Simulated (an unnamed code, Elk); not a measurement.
AgO: near-edge spectrum at the O K edge

```
Ag O
1.0
     0.00000    2.40800    2.40800
     2.40800    0.00000    2.40800
     2.40800    2.40800    0.00000
Ag O
1 1
Direct
  0.00000 0.00000 0.00000
  0.75000 0.75000 0.75000
```

Atom numbers follow the list: Ag1, O2.

The cell comes from COD entry 7109246, which wasn't checked; take it as a given geometry.

Computed with DFT, PBE, all-electron APW+lo, Dirac cores, scalar-relativistic bands in Elk 11.2.3 with local patches.

Settings: a Γ-centred 10×10×10 k mesh, Fermi–Dirac smearing of 0.272 eV, R·Kmax = 8 on the mean sphere radius, lmax = 10, no spin polarisation; the unnamed code's LAPW agrees with Elk's plain run of this crystal in finding no gap (where the two part, Elk's levels and gaps are left out).

The O 1s shell is put among the bands by a local orbital, and Im ε is summed over dipole transitions between independent particles: no core hole and no many-body shifts, Lorentzian width 0.27 eV, then smoothed by a Gaussian of σ = 0.45 eV. The mean is that of the xx, yy and zz components. Energies count from the threshold (the core level to the lowest empty state), 506 eV on the Kohn–Sham scale; measured edges lie higher. Heights depend on the basis, and the smearing of the occupations adds weight just under the threshold. Peak positions grow less certain, by 1 to 2 eV, past some 12 eV over an onset, and fine ripples come from the finite k mesh.

Intensity scaled to 100 at the maximum of the mean:

```json
{"E − threshold (eV)": "-1.4", "mean": "18"}
{"E − threshold (eV)": "-0.7", "mean": "52"}
{"E − threshold (eV)": "-0.1", "mean": "95"}
{"E − threshold (eV)": "0.5", "mean": "88"}
{"E − threshold (eV)": "1.2", "mean": "44"}
{"E − threshold (eV)": "1.8", "mean": "24"}
{"E − threshold (eV)": "2.4", "mean": "23"}
{"E − threshold (eV)": "3.1", "mean": "25"}
{"E − threshold (eV)": "3.7", "mean": "29"}
{"E − threshold (eV)": "4.3", "mean": "33"}
{"E − threshold (eV)": "5.0", "mean": "38"}
{"E − threshold (eV)": "5.6", "mean": "42"}
{"E − threshold (eV)": "6.2", "mean": "47"}
{"E − threshold (eV)": "6.9", "mean": "58"}
{"E − threshold (eV)": "7.5", "mean": "58"}
{"E − threshold (eV)": "8.2", "mean": "58"}
{"E − threshold (eV)": "8.8", "mean": "67"}
{"E − threshold (eV)": "9.4", "mean": "78"}
{"E − threshold (eV)": "10.1", "mean": "76"}
{"E − threshold (eV)": "10.7", "mean": "62"}
{"E − threshold (eV)": "11.3", "mean": "45"}
{"E − threshold (eV)": "12.0", "mean": "38"}
{"E − threshold (eV)": "12.6", "mean": "44"}
{"E − threshold (eV)": "13.2", "mean": "60"}
{"E − threshold (eV)": "13.9", "mean": "56"}
{"E − threshold (eV)": "14.5", "mean": "33"}
{"E − threshold (eV)": "15.1", "mean": "20"}
{"E − threshold (eV)": "15.8", "mean": "16"}
{"E − threshold (eV)": "16.4", "mean": "17"}
{"E − threshold (eV)": "17.0", "mean": "19"}
{"E − threshold (eV)": "17.7", "mean": "20"}
```

Task: List the distinct peaks of the mean spectrum (prominence of 5 units or more within this range), on the full energy grid.

Result: 0.2 eV (100), 9.7 eV (79), 13.6 eV (62).

Wall times with 2 atoms in the input: unnamed code, 26 s, on one thread (processor not recorded). The unnamed code was a development build.
